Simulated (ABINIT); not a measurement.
# SnSe2 (P-3m1) in ABINIT: a series of runs

Aim: see how the results for SnSe2 move with the level of theory and the settings. Levels: PBE, LDA, PBEsol. Tasks: single point.

Everything below comes from runs of ABINIT 10.8.3 (patched build). Logs are shortened: lines on timing, memory, paths and dates and some standing lists are left out, and cuts for length are marked. The log counts tension as positive stress, the text compression.

### Step 1. Starting point

It takes space group P-3m1 (No. 164, trigonal). Conventional cell: a = 3.811 Å, b = 3.811 Å, c = 6.136 Å, α = 90.00°, β = 90.00°, γ = 120.00°. Sn (site symmetry -3m) is surrounded by 6 Se at 2.68 Å. Se (site symmetry 3m) is surrounded by 3 Sn at 2.68 Å.

### Step 2. Single point, PBE

run.abi reads:

```
# Pseudopotentials
pp_dirpath "./"
pseudos "Sn.upf, Se.upf"

# Structure
acell 3*1.0 Angstrom
rprim
     3.8110000000     0.0000000000     0.0000000000
    -1.9055000000     3.3004228138     0.0000000000
     0.0000000000     0.0000000000     6.1360000000
ntypat 2
znucl 50 34
natom 3
typat 1 2 2
xred
     0.0000000000     0.0000000000     0.0000000000
     0.6666666667     0.3333333333     0.7510000000
     0.3333333333     0.6666666667     0.2490000000

# Plane-wave basis
ecut 39.0

# k points
kptopt 1
ngkpt 6 6 4
nshiftk 1
shiftk 0.0 0.0 0.0

# Exchange and correlation
ixc 11

# Bands and occupations
nband 28
occopt 3
tsmear 0.05 eV

# SCF cycle
nstep 100
tolvrs 1.0e-10

# Output
iomode 3
prtwf 0
prtden 0
prteig 0
prtebands 0
prtvol 2
```

Potentials or basis: PseudoDojo NC SR PBE v0.4.1 standard.

Launch:

```console
$ mpirun --bind-to none -np 4 abinit run.abi > log 2>&1
```

run.abo:

```text
.Version 10.8.3 of ABINIT
 Symmetries : space group P-3 m 1 (#164); Bravais hP (primitive hexag.)
================================================================================
 Values of the parameters that define the memory need of the present run
     intxc =       0    ionmov =       0      iscf =       7    lmnmax =       6
     lnmax =       6     mgfft =      72  mpssoang =       3    mqgrid =    3260
     natom =       3  nloc_mem =       1    nspden =       1   nspinor =       1
    nsppol =       1      nsym =      12    n1xccc =    2501    ntypat =       2
    occopt =       3   xclevel =       2
       mpw =        6078          nfft =      145800          nkpt =          24
================================================================================
================================================================================

--------------------------------------------------------------------------------
------------- Echo of variables that govern the present computation ------------
--------------------------------------------------------------------------------
 -outvars: echo values of preprocessed input variables --------
            acell      1.8897261259E+00  1.8897261259E+00  1.8897261259E+00 Bohr
              amu      1.18710000E+02  7.89600000E+01
             ecut      3.90000000E+01 Hartree
              ixc          11
         kptrlatt        6    0    0      0    6    0      0    0    4
          kptrlen      4.32104776E+01
            natom           3
            nband          28
            ngfft          45      45      72
             nkpt          24
            nstep         100
             nsym          12
           ntypat           2
           occopt           3
           prtden           0
        prtebands           0
           prteig           0
           prtvol           2
            prtwf           0
            rprim      3.8110000000E+00  0.0000000000E+00  0.0000000000E+00
                      -1.9055000000E+00  3.3004228138E+00  0.0000000000E+00
                       0.0000000000E+00  0.0000000000E+00  6.1360000000E+00
          spgroup         164
           tolvrs      1.00000000E-10
           tsmear      1.83746611E-03 Hartree
            typat      1  2  2
           xangst      0.0000000000E+00  0.0000000000E+00  0.0000000000E+00
                       1.9055000000E+00  1.1001409379E+00  4.6081360000E+00
                       3.9252476502E-17  2.2002818759E+00  1.5278640000E+00
            xcart      0.0000000000E+00  0.0000000000E+00  0.0000000000E+00
                       3.6008731329E+00  2.0789650726E+00  8.7081149909E+00
                       7.4176430353E-17  4.1579301452E+00  2.8872445176E+00
             xred      0.0000000000E+00  0.0000000000E+00  0.0000000000E+00
                       6.6666666667E-01  3.3333333333E-01  7.5100000000E-01
                       3.3333333333E-01  6.6666666667E-01  2.4900000000E-01
            znucl       50.00000   34.00000

================================================================================

 chkinp: Checking input parameters for consistency.

================================================================================
== DATASET  1 ==================================================================

--- !DatasetInfo
iteration_state: {dtset: 1, }
dimensions: {natom: 3, nkpt: 24, mband: 28, nsppol: 1, nspinor: 1, nspden: 1, mpw: 6078, }
cutoff_energies: {ecut:  39.0, pawecutdg:  -1.0, }
electrons: {nelect:   4.60000000E+01, charge:   0.00000000E+00, occopt:   3.00000000E+00, tsmear:   1.83746611E-03, }
meta: {optdriver: 0, ionmov: 0, optcell: 0, iscf: 7, paral_kgb: 0, }
...

 Exchange-correlation functional for the present dataset will be:
  GGA: Perdew-Burke-Ernzerhof functional - ixc=11
  J.P.Perdew, K.Burke, M.Ernzerhof, PRL 77, 3865 (1996)

 Real(R)+Recip(G) space primitive vectors, cartesian coordinates (Bohr,Bohr^-1):
 R(1)=  7.2017463  0.0000000  0.0000000  G(1)=  0.1388552  0.0801681  0.0000000
 R(2)= -3.6008731  6.2368952  0.0000000  G(2)=  0.0000000  0.1603362  0.0000000
 R(3)=  0.0000000  0.0000000 11.5953595  G(3)=  0.0000000  0.0000000  0.0862414
 Unit cell volume ucvol=  5.2082339E+02 bohr^3
 Angles (23,13,12)=  9.00000000E+01  9.00000000E+01  1.20000000E+02 degrees

 getcut: wavevector=  0.0000  0.0000  0.0000  ngfft=  45  45  72
         ecut(hartree)=     39.000   => boxcut(ratio)=   2.17329

--- Pseudopotential description ------------------------------------------------
[... 81 lines left out ...]
   0.0000  0.0000  0.0000    1  4.56048E-07 kpt; spin; max resid(k); each band:
  1.80E-18 1.83E-18 2.05E-18 1.99E-18 5.91E-17 5.91E-17 6.49E-17 6.49E-17
  5.19E-17 7.80E-17 3.91E-17 3.90E-17 7.00E-17 2.66E-17 2.70E-17 1.35E-15
  1.22E-15 2.12E-15 6.02E-16 6.02E-16 2.23E-16 2.31E-16 9.65E-16 1.91E-15
  5.76E-16 7.82E-16 8.04E-16 4.56E-07
   0.1667  0.0000  0.0000    1  1.83895E-08 kpt; spin; max resid(k); each band:
  2.29E-18 2.28E-18 2.09E-18 1.88E-18 6.31E-17 6.45E-17 6.16E-17 6.26E-17
  5.67E-17 8.07E-17 3.88E-17 3.68E-17 7.66E-17 4.19E-17 2.65E-17 1.28E-15
  1.16E-15 2.39E-15 1.05E-15 7.09E-16 7.47E-16 1.77E-16 9.05E-16 1.23E-15
  1.23E-15 2.65E-15 2.41E-15 1.84E-08
   0.3333  0.0000  0.0000    1  2.82465E-13 kpt; spin; max resid(k); each band:
  2.26E-18 2.32E-18 1.95E-18 1.92E-18 5.11E-17 6.64E-17 6.10E-17 5.94E-17
  7.21E-17 7.87E-17 3.86E-17 3.90E-17 8.34E-17 2.43E-17 2.76E-17 1.13E-15
  8.89E-16 1.81E-15 1.35E-15 1.00E-15 8.07E-16 9.86E-16 1.65E-16 1.09E-15
  1.17E-15 2.04E-15 1.64E-14 2.82E-13
   0.5000  0.0000  0.0000    1  3.74234E-14 kpt; spin; max resid(k); each band:
  2.18E-18 2.21E-18 1.91E-18 1.96E-18 6.54E-17 4.59E-17 5.88E-17 5.84E-17
[... 88 lines left out ...]
   0.1667  0.1667  0.5000    1  2.29048E-11 kpt; spin; max resid(k); each band:
  1.92E-18 2.75E-18 1.76E-18 2.13E-18 6.34E-17 6.01E-17 5.50E-17 6.35E-17
  7.60E-17 6.58E-17 3.64E-17 3.73E-17 7.69E-17 2.63E-17 2.77E-17 1.10E-15
  1.01E-15 1.90E-15 9.59E-16 1.29E-15 1.15E-15 8.98E-16 3.86E-16 1.27E-15
  1.47E-15 1.25E-12 1.33E-12 2.29E-11
   0.3333  0.1667  0.5000    1  2.89590E-11 kpt; spin; max resid(k); each band:
  2.09E-18 2.38E-18 1.90E-18 2.03E-18 5.71E-17 5.66E-17 5.19E-17 6.08E-17
  7.65E-17 7.05E-17 3.94E-17 3.99E-17 9.05E-17 2.80E-17 2.79E-17 9.21E-16
  8.41E-16 1.18E-15 1.18E-15 1.33E-15 1.09E-15 5.05E-16 9.47E-16 1.05E-15
  1.43E-15 3.31E-15 4.69E-15 2.90E-11
   0.3333  0.3333  0.5000    1  8.92248E-08 kpt; spin; max resid(k); each band:
  2.00E-18 4.18E-18 1.78E-18 1.78E-18 6.06E-17 5.04E-17 5.06E-17 6.91E-17
  7.34E-17 7.34E-17 4.23E-17 4.22E-17 2.78E-17 2.71E-17 2.52E-17 6.95E-16
  6.96E-16 6.22E-16 1.41E-15 1.41E-15 9.89E-16 8.44E-16 8.40E-16 8.37E-16
  1.35E-15 1.30E-15 4.92E-15 8.92E-08
 reduced coordinates (array xred) for    3 atoms
       0.000000000000      0.000000000000      0.000000000000
       0.666666666667      0.333333333333      0.751000000000
       0.333333333333      0.666666666667      0.249000000000
 rms dE/dt=  8.5988E-02; max dE/dt=  1.8241E-01; dE/dt below (all hartree)
    1      -0.000000000000      0.000000000000      0.000000000000
    2       0.000000000000     -0.000000000000      0.182408872605
    3       0.000000000000     -0.000000000000     -0.182408872605

 cartesian coordinates (angstrom) at end:
    1      0.00000000000000     0.00000000000000     0.00000000000000
    2      1.90550000000000     1.10014093793333     4.60813600000000
    3      0.00000000000000     2.20028187586667     1.52786400000000

 cartesian forces (hartree/bohr) at end:
    1      0.00000000000000    -0.00000000000000    -0.00000000000000
    2      0.00000000000000     0.00000000000000    -0.01573119595563
    3     -0.00000000000000     0.00000000000000     0.01573119595563
 frms,max,avg= 7.4157569E-03 1.5731196E-02   0.000E+00  0.000E+00  0.000E+00 h/b

 cartesian forces (eV/Angstrom) at end:
    1      0.00000000000000    -0.00000000000000    -0.00000000000000
    2      0.00000000000000     0.00000000000000    -0.80893062046235
    3     -0.00000000000000     0.00000000000000     0.80893062046235
 frms,max,avg= 3.8133355E-01 8.0893062E-01   0.000E+00  0.000E+00  0.000E+00 e/A
 length scales=  1.889726125908  1.889726125908  1.889726125908 bohr
              =  1.000000000000  1.000000000000  1.000000000000 angstroms
 Fermi (or HOMO) energy (hartree) =   0.15400   Average Vxc (hartree)=  -0.36708
 Eigenvalues (hartree) for nkpt=  24  k points:
 kpt#   1, nband= 28, wtk=  0.00694, kpt=  0.0000  0.0000  0.0000 (reduced coord)
  -1.58347   -1.58347   -1.58346   -1.58346   -1.58153   -1.58153   -1.58151   -1.58151
  -1.58085   -1.58085   -0.64363   -0.64363   -0.64225   -0.64174   -0.64174   -0.37557
  -0.31018   -0.08343    0.11383    0.11383    0.12468    0.12468    0.13959    0.17864
   0.24794    0.30976    0.30976    0.43843
      occupation numbers for kpt#   1
   2.00000    2.00000    2.00000    2.00000    2.00000    2.00000    2.00000    2.00000
   2.00000    2.00000    2.00000    2.00000    2.00000    2.00000    2.00000    2.00000
   2.00000    2.00000    2.00000    2.00000    2.00000    2.00000    1.99921    0.00000
   0.00000    0.00000    0.00000    0.00000
 kpt#   2, nband= 28, wtk=  0.04167, kpt=  0.1667  0.0000  0.0000 (reduced coord)
  -1.58347   -1.58346   -1.58346   -1.58346   -1.58154   -1.58154   -1.58152   -1.58152
  -1.58085   -1.58085   -0.64412   -0.64328   -0.64206   -0.64187   -0.64168   -0.36545
  -0.30387   -0.08280    0.04003    0.08201    0.08334    0.13518    0.13829    0.22398
   0.27511    0.31702    0.32743    0.40601
      occupation numbers for kpt#   2
   2.00000    2.00000    2.00000    2.00000    2.00000    2.00000    2.00000    2.00000
[... 208 lines left out ...]
      occupation numbers for kpt#  23
   2.00000    2.00000    2.00000    2.00000    2.00000    2.00000    2.00000    2.00000
   2.00000    2.00000    2.00000    2.00000    2.00000    2.00000    2.00000    2.00000
   2.00000    2.00000    2.00000    2.00000    2.00000    2.00000    2.00000    0.00000
   0.00000    0.00000    0.00000    0.00000
 kpt#  24, nband= 28, wtk=  0.01389, kpt=  0.3333  0.3333  0.5000 (reduced coord)
  -1.58346   -1.58346   -1.58345   -1.58345   -1.58154   -1.58153   -1.58153   -1.58153
  -1.58084   -1.58084   -0.64435   -0.64435   -0.64170   -0.64170   -0.64103   -0.29680
  -0.29680   -0.13388   -0.01556   -0.01556    0.00243    0.12577    0.12577    0.23254
   0.31362    0.31362    0.36871    0.44346
      occupation numbers for kpt#  24
   2.00000    2.00000    2.00000    2.00000    2.00000    2.00000    2.00000    2.00000
   2.00000    2.00000    2.00000    2.00000    2.00000    2.00000    2.00000    2.00000
   2.00000    2.00000    2.00000    2.00000    2.00000    2.00000    2.00000    0.00000
   0.00000    0.00000    0.00000    0.00000
 Total charge density [el/Bohr^3]
)     Maximum=    2.4436E+00  at reduced coord.    0.7556    0.4000    0.7222
)Next maximum=    2.4436E+00  at reduced coord.    0.6444    0.4000    0.7222
)     Minimum=    1.3944E-04  at reduced coord.    0.0000    0.0000    0.0000
)Next minimum=    4.8833E-04  at reduced coord.    0.3333    0.6667    0.2500
   Integrated=    4.6000E+01

--- !EnergyTerms
iteration_state     : {dtset: 1, }
comment             : Components of total free energy in Hartree
kinetic             :  2.04102834150384E+02
hartree             :  9.61194166129848E+01
xc                  : -7.05416868948166E+01
Ewald energy        : -1.70524006997626E+02
psp_core            :  8.10065316860901E+00
local_psp           : -2.59886279657244E+02
non_local_psp       : -1.28682188702144E+02
internal            : -3.21311258319852E+02
'-kT*entropy'       : -1.07750790923633E-06
total_energy        : -3.21311259397360E+02
total_energy_eV     : -8.74332478464416E+03
band_energy         : -3.89002120912504E+01
...

 Cartesian components of stress tensor (hartree/bohr^3)
  sigma(1 1)= -1.69792378E-04  sigma(3 2)=  0.00000000E+00
  sigma(2 2)= -1.69792378E-04  sigma(3 1)=  0.00000000E+00
  sigma(3 3)= -2.12513701E-04  sigma(2 1)=  0.00000000E+00

-Cartesian components of stress tensor (GPa)         [Pressure=  5.4144E+00 GPa]
- sigma(1 1)= -4.99546423E+00  sigma(3 2)=  0.00000000E+00
- sigma(2 2)= -4.99546423E+00  sigma(3 1)=  0.00000000E+00
- sigma(3 3)= -6.25236896E+00  sigma(2 1)=  0.00000000E+00

== END DATASET(S) ==============================================================
================================================================================

 -outvars: echo values of variables after computation  --------
            acell      1.8897261259E+00  1.8897261259E+00  1.8897261259E+00 Bohr
           etotal     -3.2131125940E+02
            fcart      2.4964801422E-28 -1.4413434822E-28 -0.0000000000E+00
                       2.4731121534E-29  7.2067174108E-29 -1.5731195956E-02
                      -2.7437913576E-28  7.2067174108E-29  1.5731195956E-02
            rprim      3.8110000000E+00  0.0000000000E+00  0.0000000000E+00
                      -1.9055000000E+00  3.3004228138E+00  0.0000000000E+00
                       0.0000000000E+00  0.0000000000E+00  6.1360000000E+00
           strten     -1.6979237813E-04 -1.6979237792E-04 -2.1251370149E-04
                       0.0000000000E+00  0.0000000000E+00  0.0000000000E+00
           xangst      0.0000000000E+00  0.0000000000E+00  0.0000000000E+00
                       1.9055000000E+00  1.1001409379E+00  4.6081360000E+00
                       3.9252476502E-17  2.2002818759E+00  1.5278640000E+00
             xred      0.0000000000E+00  0.0000000000E+00  0.0000000000E+00
                       6.6666666667E-01  3.3333333333E-01  7.5100000000E-01
                       3.3333333333E-01  6.6666666667E-01  2.4900000000E-01
 Calculation completed.
```

Run time: 40 s. Hardware: 4 MPI ranks of Arm Neoverse V2, shared host; peak memory 0.44 GiB.

Results:

```yaml
Free_energy: -8743.3248 eV
Pressure: 5.4 GPa
Largest_force: 0.809 eV/Å
Band_gap_on_the_k_mesh: 0.80 eV, indirect (least direct gap 1.06 eV)
Valence_electrons_inside_the_program's_atomic_spheres: Sn 10.49; Se 13.23
```

Forces on the atoms (eV/Å):
```
Sn   0.000  0.000  0.000
Se   0.000  0.000 -0.809
Se   0.000  0.000  0.809
```

Levels at points of the mesh, in eV from the valence-band top:
```tsv
k point	band 20	band 21	band 22	band 23	band 24	band 25	band 26	band 27
(0.00, 0.00, 0.00)	-0.70	-0.41	-0.41	0.00	1.06	2.95	4.63	4.63
(0.50, 0.00, 0.00)	-2.91	-2.69	-1.21	-0.32	1.14	3.79	5.44	5.47
(0.00, 0.00, 0.50)	-0.79	-0.79	-0.25	-0.25	2.42	2.91	4.36	4.36
(0.50, 0.00, 0.50)	-2.52	-1.99	-0.85	-0.71	0.85	4.27	4.84	5.83
```

Caveat: spin-orbit coupling is left out, which moves the levels of the heavy elements; this functional lacks dispersion, which binds the layers, so the pressure and a relaxed spacing across them are unreliable.

(Continued in part 2 of 3.)
